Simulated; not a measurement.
Calculated field gradients at the nuclei for LaSc3B4O12

The cell is a Materials Project structure (computed, not necessarily an observed phase).

```cif
data_LaSc3B4O12
_symmetry_space_group_name_H-M 'R32:H'
_symmetry_Int_Tables_number 155
_cell_length_a 9.6237
_cell_length_b 9.6237
_cell_length_c 8.5183
_cell_angle_alpha 90.000
_cell_angle_beta 90.000
_cell_angle_gamma 120.000
loop_
_atom_site_label
_atom_site_type_symbol
_atom_site_symmetry_multiplicity
_atom_site_Wyckoff_symbol
_atom_site_fract_x
_atom_site_fract_y
_atom_site_fract_z
La La 3 a 0.0000 0.0000 0.0000
Sc Sc 9 d 0.1604 0.8271 0.3333
B5 B 9 e 0.4885 0.0000 0.5000
B7 B 3 b 0.0000 0.0000 0.5000
O9 O 18 f 0.1922 0.0113 0.1842
O11 O 9 e 0.8553 0.8553 0.5000
O14 O 9 e 0.0000 0.6328 0.5000
```

One atom of each set is listed; the run and its k-mesh use a cell of 20 atoms with edges of 6.24, 6.24, 6.24 Å.

The numbers come from a DFT calculation (PBE, plane waves and PAW, scalar-relativistic, 420 eV cutoff, Γ-centred 4×4×4 k-points, Fermi–Dirac smearing 0.02 eV).

Conventions: |V_zz| ≥ |V_yy| ≥ |V_xx|, η = (V_xx − V_yy)/V_zz, C_Q = eQV_zz/h. ν_Q = 3|C_Q|/[2I(2I − 1)].

139La: I = 7/2, Q = 206.0 mb; Sc-45: I = 7/2, Q = -220.0 mb; B-11: I = 3/2, Q = 40.59 mb; 17O: I = 5/2, Q = -25.58 mb. Quadrupole moments are those of Pyykkö's year-2017 table.

| site | atoms | first shell | C_Q (MHz) | η | ν_Q (MHz) |
| --- | --- | --- | --- | --- | --- |
| La | 1 | 6 O at 2.39 Å | -131 | 0.00 | 9.34 |
| Sc | 3 | 6 O at 2.08–2.25 Å | 25.0 | 0.39 | 1.79 |
| B5 | 3 | 3 O at 1.38–1.39 Å | 2.47 | 0.04 | 1.24 |
| B7 | 1 | 3 O at 1.39 Å | 2.48 | 0.00 | 1.24 |
| O9 | 6 | 1 B at 1.38 Å, 1 Sc at 2.08 Å, angle 125°; also 1 La at 2.39 Å | 3.81 | 0.84 | 0.572 |
| O11 | 3 | 1 B at 1.39 Å, 2 Sc at 2.25 Å | 3.62 | 0.63 | 0.543 |
| O14 | 3 | 1 B at 1.39 Å, 2 Sc at 2.24 Å | 3.35 | 0.92 | 0.503 |

An axis of threefold or higher order runs through La and B7, so V_zz lies along it and η is zero. At B5 V_zz stands upright on the plane through its three neighbours (within 2°).

Without spin–orbit coupling (the program notes it for La) the gradients can shift by some per cent, and by up to a factor of two, as the program warns.

The run behind this (20 atoms in its input) took 20 s of wall time on one thread of Intel Xeon 6975P-C (Granite Rapids). The command was `dft run input.yaml --threads 1 --pin off --max-ram 2560MiB --backend cpu --events-out ev --progress --plain --runs-dir out`. The host was shared, and the program was a development build.
